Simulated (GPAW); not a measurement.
# SiC (Moissanite 3C) (F-43m) in GPAW: settings compared

The runs below take SiC (Moissanite 3C) through band structure, with PBE, LDA.

Everything below comes from runs of GPAW 26.7.0. Logs are shortened: lines on timing, memory, paths and dates and some standing lists are left out, and cuts for length are marked. The log counts tension as positive stress, the text compression.

**What was measured.**

From “Insight into the structural, elastic and electronic properties of a new orthorhombic 6O-SiC polytype”, 2020, pmc:7200658, for a bulk crystal of SiC: band gap 2.4 eV (indirect).

How close the calculation comes is told below.

### Step 1. The crystal as given

The structure is cubic, space group F-43m (No. 216). The conventional cell has a = 4.358 Å, b = 4.358 Å, c = 4.358 Å, α = 90.00°, β = 90.00°, γ = 90.00°. Si (site symmetry -43m) is surrounded by 4 C at 1.89 Å. C (site symmetry -43m) is surrounded by 4 Si at 1.89 Å.

### Step 2. Band structure, PBE

run.py

```python
from ase.dft.bandgap import bandgap
from ase.io import read, write
from ase.units import Bohr, GPa
from gpaw import GPAW, PW
from gpaw.elf import elf_from_dft_calculation

atoms = read('POSCAR')

calc = GPAW(mode=PW(800),
            xc='PBE',
            kpts={'size': (10, 10, 10), 'gamma': True},
            occupations={'name': 'fermi-dirac', 'width': 0.05},
            nbands=11,
            convergence={'density': 1e-05, 'energy': 1e-05},
            maxiter=150,
            txt='gpaw.txt')
atoms.calc = calc
energy = atoms.get_potential_energy()
forces = atoms.get_forces()
stress = atoms.get_stress()
calc.write('gs.gpw')
write('result.traj', atoms)
print(f'Energy: {energy:.6f} eV')
print('Forces (eV/A):')
print(forces.round(4))
print('Stress (GPa):', (stress / GPa).round(3))
print('Fermi level:', round(calc.get_fermi_level(), 4), 'eV')
print(f'Gap: {bandgap(calc)[0]:.4f} eV, direct: {bandgap(calc, direct=True)[0]:.4f} eV')

# fields on the real-space grid
write('density.cube', atoms, data=calc.get_pseudo_density() * Bohr**3)
write('potential.cube', atoms, data=calc.get_electrostatic_potential())
write('elf.cube', atoms, data=elf_from_dft_calculation(calc).data)

path = atoms.cell.bandpath('GXWKGLUWLK,UX', npoints=60, eps=1e-4)
bs_calc = calc.fixed_density(kpts=path, symmetry='off', nbands=19,
                             convergence={'bands': 'CBM+6.0', 'eigenstates': 1e-6}, txt='bands.txt')
bs = bs_calc.band_structure()
bs.write('bs.json')
print(f'Gap on the path: {bandgap(bs_calc)[0]:.4f} eV')
```

POSCAR

```
SiC
1.0
    0.0000000000      2.1790000000      2.1790000000
    2.1790000000      0.0000000000      2.1790000000
    2.1790000000      2.1790000000      0.0000000000
Si C
1 1
Direct
    0.0000000000      0.0000000000      0.0000000000
    0.7500000000      0.7500000000      0.7500000000
```

Potentials or basis: GPAW PAW data sets (gpaw-data 1.2.1), pw.

The run is started by

```bash
> OMP_NUM_THREADS=1 python run.py
```

gpaw.txt:

```text
__  _  _
 | _ |_)|_||  |
 |__||  | ||/\| - 26.7.0

Input parameters:
  mode=PW(ecut=800.0),
  convergence={'density': 1e-05, 'energy': 1e-05},
  kpts=MonkhorstPack(size=(10, 10, 10), gamma=True),
  maxiter=150,
  nbands=11,
  occupations=Occupations(name='fermi-dirac', width=0.05),
  xc=XC(name='PBE')

Diagonalizing LCAO Hamiltonian
Converting LCAO to pw mode

                 C

       Si

Atoms  # Å, Bohr magnetons
|   | symbol |        x |        y |        z |    initial magnetic moments |
|---|--------|----------|----------|----------|-----------------------------|
| 0 |     Si | 0.000000 | 0.000000 | 0.000000 | ( 0.0000,  0.0000,  0.0000) |
| 1 |      C | 3.268500 | 3.268500 | 3.268500 | ( 0.0000,  0.0000,  0.0000) |

Unit cell  # Å
| periodic |        x |        y |        z |  lengths |    angles |
|----------|----------|----------|----------|----------|-----------|
|      yes | 0.000000 | 2.179000 | 2.179000 | 3.081571 | 60.000000 |
|      yes | 2.179000 | 0.000000 | 2.179000 | 3.081571 | 60.000000 |
|      yes | 2.179000 | 2.179000 | 0.000000 | 3.081571 | 60.000000 |

Number of symmetries: 24
Symmetry operations  # r_c * U_cc + t_c -> r_c
|    | kind |            matrix            |
|----|------|------------------------------|
|  0 |  E   |  1, 0, 0,  0, 1, 0,  0, 0, 1 |
|  1 |  σ   |  1, 0, 0,  0, 0, 1,  0, 1, 0 |
|  2 |  σ   |  1, 0,-1,  0, 1,-1,  0, 0,-1 |
|  3 |  C3  |  1, 0,-1,  0, 0,-1,  0, 1,-1 |
|  4 |  C3  |  1,-1, 0,  0,-1, 1,  0,-1, 0 |
|  5 |  σ   |  1,-1, 0,  0,-1, 0,  0,-1, 1 |
|  6 |  σ   |  0, 1, 0,  1, 0, 0,  0, 0, 1 |
|  7 |  C3  |  0, 1, 0,  0, 0, 1,  1, 0, 0 |
|  8 |  C2  |  0, 1,-1,  1, 0,-1,  0, 0,-1 |
|  9 |  S4  |  0, 1,-1,  0, 0,-1,  1, 0,-1 |
| 10 |  C3  |  0, 0, 1,  1, 0, 0,  0, 1, 0 |
| 11 |  σ   |  0, 0, 1,  0, 1, 0,  1, 0, 0 |
| 12 |  S4  |  0, 0,-1,  1, 0,-1,  0, 1,-1 |
| 13 |  C3  |  0, 0,-1,  0, 1,-1,  1, 0,-1 |
| 14 |  S4  |  0,-1, 1,  1,-1, 0,  0,-1, 0 |
| 15 |  C2  |  0,-1, 1,  0,-1, 0,  1,-1, 0 |
| 16 |  C3  |  0,-1, 0,  1,-1, 0,  0,-1, 1 |
| 17 |  S4  |  0,-1, 0,  0,-1, 1,  1,-1, 0 |
| 18 |  S4  | -1, 1, 0, -1, 0, 1, -1, 0, 0 |
| 19 |  C3  | -1, 1, 0, -1, 0, 0, -1, 0, 1 |
| 20 |  C3  | -1, 0, 1, -1, 1, 0, -1, 0, 0 |
| 21 |  S4  | -1, 0, 1, -1, 0, 0, -1, 1, 0 |
| 22 |  σ   | -1, 0, 0, -1, 1, 0, -1, 0, 1 |
| 23 |  C2  | -1, 0, 0, -1, 0, 1, -1, 1, 0 |

BZ-sampling:
  Number of BZ points: 1000
  Number of IBZ points: 47

  Monkhorst-Pack size: [10, 10, 10]
  Monkhorst-Pack shift: [0.05, 0.05, 0.05]

K-points  # in reciprocal-cell coordinates
|     |                                coordinates |     weight |
|-----|--------------------------------------------|------------|
|   0 | (  0.00000000,   0.00000000,   0.00000000) | 0.00100000 |
|   1 | (  0.10000000,   0.10000000,   0.00000000) | 0.00600000 |
|   2 | (  0.10000000,   0.10000000,   0.10000000) | 0.00800000 |
|   3 | (  0.20000000,   0.10000000,   0.10000000) | 0.01200000 |
|   4 | (  0.20000000,   0.20000000,   0.00000000) | 0.00600000 |
|   5 | (  0.20000000,   0.20000000,   0.10000000) | 0.02400000 |
|   6 | (  0.20000000,   0.20000000,   0.20000000) | 0.00800000 |
|   7 | (  0.30000000,   0.20000000,   0.10000000) | 0.02400000 |
|   8 | (  0.30000000,   0.20000000,   0.20000000) | 0.02400000 |
|   9 | (  0.30000000,   0.30000000,   0.00000000) | 0.00600000 |
| ... |                                            |            |
|  46 | (  0.50000000,   0.50000000,   0.50000000) | 0.00400000 |

Plane wave coefficients: 1090
Cutoff: 800.0 eV

Spin-components: 1 (collinear spins)
Bands:           11
Projectors:      10
Spin-degeneracy: 2
Datatype:        complex128

Parallelization:
  kpt:    1
  domain: 1
  band:   1

Density:
  Valence electrons: 8.0
  Components: 1
  Grid points: [21 21 21]
  Charge: 0.0  # |e|

Potential:
  Grid points: [21 21 21]

species:
  Si:
    name:    Silicon
    Z:       14.0
    valence: 4
    core:    10
    charge:  0.0  # [|e|]
    compensation charges:
      type: gauss
      rc: 0.33  # [Å]
      lmax: 2
    cutoffs:
      filter: 1.86  # [Å]
      core: 2.06  # [Å]
    projectors
    | kind |    occ | energy [eV] | rcut [Å] |
    |------|--------|-------------|----------|
    |   3s |  2.000 |     -10.812 |    1.058 |
    |   3p |  2.000 |      -4.081 |    1.058 |
    |    s |        |      16.399 |    1.058 |
    |    p |        |      23.130 |    1.058 |
    |    d |        |       0.000 |    1.058 |

    Using partial waves for Si as LCAO basis

  C:
    name:    Carbon
    Z:       6.0
    valence: 4
    core:    2
    charge:  0.0  # [|e|]
    compensation charges:
      type: gauss
      rc: 0.20  # [Å]
      lmax: 2
    cutoffs:
      filter: 1.14  # [Å]
      core: 1.14  # [Å]
    projectors
    | kind |    occ | energy [eV] | rcut [Å] |
    |------|--------|-------------|----------|
    |   2s |  2.000 |     -13.751 |    0.635 |
    |   2p |  2.000 |      -5.284 |    0.635 |
    |    s |        |      13.461 |    0.635 |
    |    p |        |      21.927 |    0.635 |
    |    d |        |       0.000 |    0.635 |

    Using partial waves for C as LCAO basis

Reference energy: -8913.972366  # eV

eigensolver:
  PPCG
  Converge bands: occupied
  niter=2

density mixing:
  MSR1-Mixer
  Pratt-step length: 0.05
  Maximum mixing coefficient: 0.75
  Old densities: 10
  SVD Regularization: 0.005
  Good broyden scale: 1.0
  Trust region scale: 1.0
  Backstep threshold: 4.0
  History deletion threshold: 6.0
  Fourier metric: weight=20.0, sigma=0.015

occupation numbers:
  Fermi-Dirac:
    width: 0.0500  # eV

poisson solver:
  ecut: 6400.0  # eV

xc functional:
  name: PBE with 2 nearest neighbor stencil

convergence criteria:
- Maximum integral of absolute [dens]ity change: 1e-05 electrons / valence electron
- Maximum [total energy] change in last 3 cyles: 1e-05 eV / valence electron
- Maximum integral of absolute [eigenst]ate change: 4e-08 eV^2 / valence electron
maximum number of iterations: 150

SCF iterations
|iter     | |      energy | eigst |  dens |
|---------|-|-------------|-------|-------|
|iter:   1| |  -16.600380 | -0.14 |       |
|iter:   2| |  -16.224166 | -2.40 | -0.56 |
|iter:   3| |  -14.971365 | -0.86 | -0.61 |
|iter:   4| |  -14.976867 | -2.91 | -1.32 |
|iter:   5| |  -14.980123 | -3.44 | -1.68 |
|iter:   6| |  -14.980190 | -5.39 | -2.69 |
|iter:   7| |  -14.980196c| -6.57 | -3.26 |
|iter:   8| |  -14.980196c| -8.21c| -4.13 |
|iter:   9| |  -14.980196c| -8.47c| -5.07c|

Converged in 9 steps
Energy contributions relative to reference atoms: (reference = -8913.972366)

Energy contributions:
  Kinetic:          16.218554
  Coulomb:         -13.664417
  Zero:             -0.014558
  External:          0.000000
  Xc:              -17.519776
  Entropy:          -0.000000
  Spinorbit:         0.000000
  ----------------------------
  Free energy:     -14.980196
  Extrapolated:    -14.980196

dipole moment: (-8.058132, -8.058132, -8.058132)  # |e|*Ang

Fermi level: 8.943
Eigenvalues  # (at kpt = [0.000, 0.000, 0.000])
| band index |      eig [eV] | occ [0-2] |
|------------|---------------|-----------|
|          0 |        -7.165 |     2.000 |
|          1 |         8.249 |     2.000 |
|          2 |         8.249 |     2.000 |
|          3 |         8.249 |     2.000 |
|          4 |        14.507 |     0.000 |
|          5 |        15.550 |     0.000 |
|          6 |        15.550 |     0.000 |
|          7 |        15.550 |     0.000 |
|          8 |        22.761 |     0.000 |
|          9 |        22.762 |     0.000 |
|         10 |        24.741 |     0.000 |

Gap: 1.349 eV
Transition (v -> c):
  (s=0, k=0, n=3, [0.00, 0.00, 0.00]) -> (s=0, k=41, n=4, [0.50, 0.50, 0.00])
Direct/indirect transitions are different
Direct gap: 4.542 eV
Transition at: (s=0, k=41, n=3, [0.50, 0.50, 0.00])

Forces  # eV/Ang
|       x |        y |        z |
|---------|----------|----------|
| 0.00000 | -0.00000 | -0.00000 |  # Si   0
| 0.00000 |  0.00000 | -0.00000 |  # C    1

Stress tensor  # eV/Ang^3
|         x |         y |         z |
|-----------|-----------|-----------|
| -0.028154 |  0.000000 | -0.000000 |
|  0.000000 | -0.028154 |  0.000000 |
| -0.000000 |  0.000000 | -0.028154 |

# Writing to gs.gpw (mode='')
```

It took 26 s on 1 thread of Arm Neoverse V1, shared host; peak memory 0.19 GiB.

What came out:

- Free energy: -14.9802 eV
- Pressure: 4.5 GPa
- Band gap on the k mesh: 1.35 eV, indirect (least direct gap 4.54 eV)
- Band gap along the path: 1.35 eV, indirect (least direct gap 4.54 eV)

Levels at the corners of the path, in eV from the valence-band top:
| point | band 2 | band 3 | band 4 | band 5 | band 6 | band 7 |
| --- | --- | --- | --- | --- | --- | --- |
| Γ | 0.00 | 0.00 | 0.00 | 6.26 | 7.30 | 7.30 |
| X | -7.80 | -3.19 | -3.19 | 1.35 | 4.31 | 14.03 |
| W | -7.02 | -5.00 | -4.70 | 5.21 | 9.44 | 9.46 |
| K | -7.28 | -5.55 | -2.60 | 3.10 | 7.77 | 11.85 |
| Γ | 0.00 | 0.00 | 0.00 | 6.26 | 7.30 | 7.30 |
| L | -8.55 | -1.05 | -1.05 | 5.43 | 7.22 | 7.22 |
| U | -7.28 | -5.55 | -2.60 | 3.10 | 7.77 | 11.85 |
| W | -7.02 | -5.00 | -4.70 | 5.21 | 9.44 | 9.46 |
| L | -8.55 | -1.05 | -1.05 | 5.43 | 7.22 | 7.22 |
| K | -7.28 | -5.55 | -2.60 | 3.10 | 7.77 | 11.85 |
| U | -7.28 | -5.55 | -2.60 | 3.10 | 7.77 | 11.85 |
| X | -7.80 | -3.19 | -3.19 | 1.35 | 4.31 | 14.03 |

### Step 3. Band structure, LDA

run.py, as its differences from that of step 2:

```diff
@@ -1,11 +1,17 @@
+from ase import Atoms
 from ase.dft.bandgap import bandgap
-from ase.io import read, write
-from ase.units import Bohr, GPa
+from ase.io import write
+from ase.units import GPa
 from gpaw import GPAW, PW
-from gpaw.elf import elf_from_dft_calculation
 
-atoms = read('POSCAR')
+atoms = Atoms(['Si', 'C'],
+              cell=[[0.0, 2.179, 2.179],
+                    [2.179, 0.0, 2.179],
+                    [2.179, 2.179, 0.0]],
+              scaled_positions=[[0.0, 0.0, 0.0],
+                                [0.75, 0.75, 0.75]],
+              pbc=True)
 
 calc = GPAW(mode=PW(800),
-            xc='PBE',
+            xc='LDA',
             kpts={'size': (10, 10, 10), 'gamma': True},
@@ -29,8 +35,3 @@
 
-# fields on the real-space grid
-write('density.cube', atoms, data=calc.get_pseudo_density() * Bohr**3)
-write('potential.cube', atoms, data=calc.get_electrostatic_potential())
-write('elf.cube', atoms, data=elf_from_dft_calculation(calc).data)
-
-path = atoms.cell.bandpath('GXWKGLUWLK,UX', npoints=60, eps=1e-4)
+path = atoms.cell.bandpath('GXWKGLUWLK,UX', npoints=100, eps=1e-4)
 bs_calc = calc.fixed_density(kpts=path, symmetry='off', nbands=19,
```

Potentials or basis: the program's PAW data sets (release 1.2.1) made for this functional, pw.

The run is started by

```bash
> OMP_NUM_THREADS=1 python run.py
```

gpaw.txt:

```text
__  _  _
 | _ |_)|_||  |
 |__||  | ||/\| - 26.7.0

Input parameters:
  mode=PW(ecut=800.0),
  convergence={'density': 1e-05, 'energy': 1e-05},
  kpts=MonkhorstPack(size=(10, 10, 10), gamma=True),
  maxiter=150,
  nbands=11,
  occupations=Occupations(name='fermi-dirac', width=0.05),
  xc=XC(name='LDA')

Diagonalizing LCAO Hamiltonian
Converting LCAO to pw mode

                 C

       Si

Atoms  # Å, Bohr magnetons
|   | symbol |        x |        y |        z |    initial magnetic moments |
|---|--------|----------|----------|----------|-----------------------------|
| 0 |     Si | 0.000000 | 0.000000 | 0.000000 | ( 0.0000,  0.0000,  0.0000) |
| 1 |      C | 3.268500 | 3.268500 | 3.268500 | ( 0.0000,  0.0000,  0.0000) |

Unit cell  # Å
| periodic |        x |        y |        z |  lengths |    angles |
|----------|----------|----------|----------|----------|-----------|
|      yes | 0.000000 | 2.179000 | 2.179000 | 3.081571 | 60.000000 |
|      yes | 2.179000 | 0.000000 | 2.179000 | 3.081571 | 60.000000 |
|      yes | 2.179000 | 2.179000 | 0.000000 | 3.081571 | 60.000000 |

Number of symmetries: 24
Symmetry operations  # r_c * U_cc + t_c -> r_c
|    | kind |            matrix            |
|----|------|------------------------------|
|  0 |  E   |  1, 0, 0,  0, 1, 0,  0, 0, 1 |
|  1 |  σ   |  1, 0, 0,  0, 0, 1,  0, 1, 0 |
|  2 |  σ   |  1, 0,-1,  0, 1,-1,  0, 0,-1 |
|  3 |  C3  |  1, 0,-1,  0, 0,-1,  0, 1,-1 |
|  4 |  C3  |  1,-1, 0,  0,-1, 1,  0,-1, 0 |
|  5 |  σ   |  1,-1, 0,  0,-1, 0,  0,-1, 1 |
|  6 |  σ   |  0, 1, 0,  1, 0, 0,  0, 0, 1 |
|  7 |  C3  |  0, 1, 0,  0, 0, 1,  1, 0, 0 |
[... 145 lines left out ...]
maximum number of iterations: 150

SCF iterations
|iter     | |      energy | eigst |  dens |
|---------|-|-------------|-------|-------|
|iter:   1| |  -18.374416 | -0.13 |       |
|iter:   2| |  -17.971760 | -2.36 | -0.56 |
|iter:   3| |  -16.605922 | -0.87 | -0.60 |
|iter:   4| |  -16.599111 | -2.95 | -1.32 |
|iter:   5| |  -16.599703 | -3.62 | -1.71 |
|iter:   6| |  -16.599758 | -5.45 | -2.63 |
|iter:   7| |  -16.599761c| -6.88 | -3.40 |
|iter:   8| |  -16.599761c| -8.31c| -4.19 |
|iter:   9| |  -16.599761c| -9.47c| -5.51c|

Converged in 9 steps
Energy contributions relative to reference atoms: (reference = -8877.515721)

Energy contributions:
  Kinetic:          16.399352
  Coulomb:         -13.821297
  Zero:             -0.014139
  External:          0.000000
  Xc:              -19.163678
  Entropy:          -0.000000
  Spinorbit:         0.000000
  ----------------------------
  Free energy:     -16.599761
  Extrapolated:    -16.599761

dipole moment: (-8.062553, -8.062553, -8.062553)  # |e|*Ang

Fermi level: 8.689
Eigenvalues  # (at kpt = [0.000, 0.000, 0.000])
| band index |      eig [eV] | occ [0-2] |
|------------|---------------|-----------|
|          0 |        -7.314 |     2.000 |
|          1 |         8.014 |     2.000 |
|          2 |         8.014 |     2.000 |
|          3 |         8.014 |     2.000 |
|          4 |        14.348 |     0.000 |
|          5 |        15.217 |     0.000 |
|          6 |        15.217 |     0.000 |
|          7 |        15.217 |     0.000 |
|          8 |        22.500 |     0.000 |
|          9 |        22.500 |     0.000 |
|         10 |        24.184 |     0.000 |

Gap: 1.313 eV
Transition (v -> c):
  (s=0, k=0, n=3, [0.00, 0.00, 0.00]) -> (s=0, k=41, n=4, [0.50, 0.50, 0.00])
Direct/indirect transitions are different
Direct gap: 4.508 eV
Transition at: (s=0, k=41, n=3, [0.50, 0.50, 0.00])

Forces  # eV/Ang
|       x |        y |       z |
|---------|----------|---------|
| 0.00000 |  0.00000 | 0.00000 |  # Si   0
| 0.00000 | -0.00000 | 0.00000 |  # C    1

Stress tensor  # eV/Ang^3
|         x |         y |         z |
|-----------|-----------|-----------|
|  0.020728 | -0.000000 |  0.000000 |
| -0.000000 |  0.020728 | -0.000000 |
|  0.000000 | -0.000000 |  0.020728 |

# Writing to gs.gpw (mode='')
```

stdout:

```text
Energy: -16.599761 eV
Forces (eV/A):
[[ 0.  0.  0.]
 [ 0. -0.  0.]]
Stress (GPa): [ 3.321  3.321  3.321 -0.     0.    -0.   ]
Fermi level: 8.6895 eV
Gap: 1.3127 eV, direct: 4.5077 eV
Gap on the path: 1.3127 eV
```

Run time: 31 s. Hardware: 1 thread of Arm Neoverse V1, shared host; peak memory 0.21 GiB.

Results:

| Property | Result |
| --- | --- |
| Free energy | -16.5998 eV |
| Pressure | -3.3 GPa |
| Band gap on the k mesh | 1.31 eV, indirect (least direct gap 4.51 eV) |
| Band gap along the path | 1.31 eV, indirect (least direct gap 4.51 eV) |

Levels at the corners of the path, in eV from the valence-band top:
| point | band 1 | band 2 | band 3 | band 4 | band 5 | band 6 | band 7 | band 8 |
| --- | --- | --- | --- | --- | --- | --- | --- | --- |
| Γ | -15.33 | 0.00 | 0.00 | 0.00 | 6.33 | 7.20 | 7.20 | 7.20 |
| X | -10.23 | -7.82 | -3.19 | -3.19 | 1.31 | 4.19 | 13.84 | 13.84 |
| W | -9.98 | -7.03 | -5.02 | -4.72 | 5.14 | 9.36 | 9.38 | 9.62 |
| K | -10.22 | -7.29 | -5.58 | -2.60 | 3.04 | 7.66 | 11.73 | 12.32 |
| Γ | -15.33 | 0.00 | 0.00 | 0.00 | 6.33 | 7.20 | 7.20 | 7.20 |
| L | -11.71 | -8.56 | -1.05 | -1.05 | 5.39 | 7.14 | 7.14 | 9.97 |
| U | -10.22 | -7.29 | -5.58 | -2.60 | 3.04 | 7.66 | 11.73 | 12.32 |
| W | -9.98 | -7.03 | -5.02 | -4.72 | 5.14 | 9.36 | 9.38 | 9.62 |
| L | -11.71 | -8.56 | -1.05 | -1.05 | 5.39 | 7.14 | 7.14 | 9.97 |
| K | -10.22 | -7.29 | -5.58 | -2.60 | 3.04 | 7.66 | 11.73 | 12.32 |
| U | -10.22 | -7.29 | -5.58 | -2.60 | 3.04 | 7.66 | 11.73 | 12.32 |
| X | -10.23 | -7.82 | -3.19 | -3.19 | 1.31 | 4.19 | 13.84 | 13.84 |

### Step 4. Against experiment

Step 2. A measured gap of SiC is 2.4 eV (indirect; quoted in “Insight into the structural, elastic and electronic properties of a new orthorhombic 6O-SiC polytype”, 2020, pmc:7200658); the calculated 1.35 eV misses it by -1.05 eV. The value is that of PBE, without temperature or zero-point motion. Semilocal functionals fall short of measured gaps as a rule.

Step 3. A measured gap of SiC is 2.4 eV (indirect; quoted in “Insight into the structural, elastic and electronic properties of a new orthorhombic 6O-SiC polytype”, 2020, pmc:7200658); the calculated 1.31 eV misses it by -1.09 eV. The value is that of LDA, without temperature or zero-point motion. Semilocal functionals fall short of measured gaps as a rule.
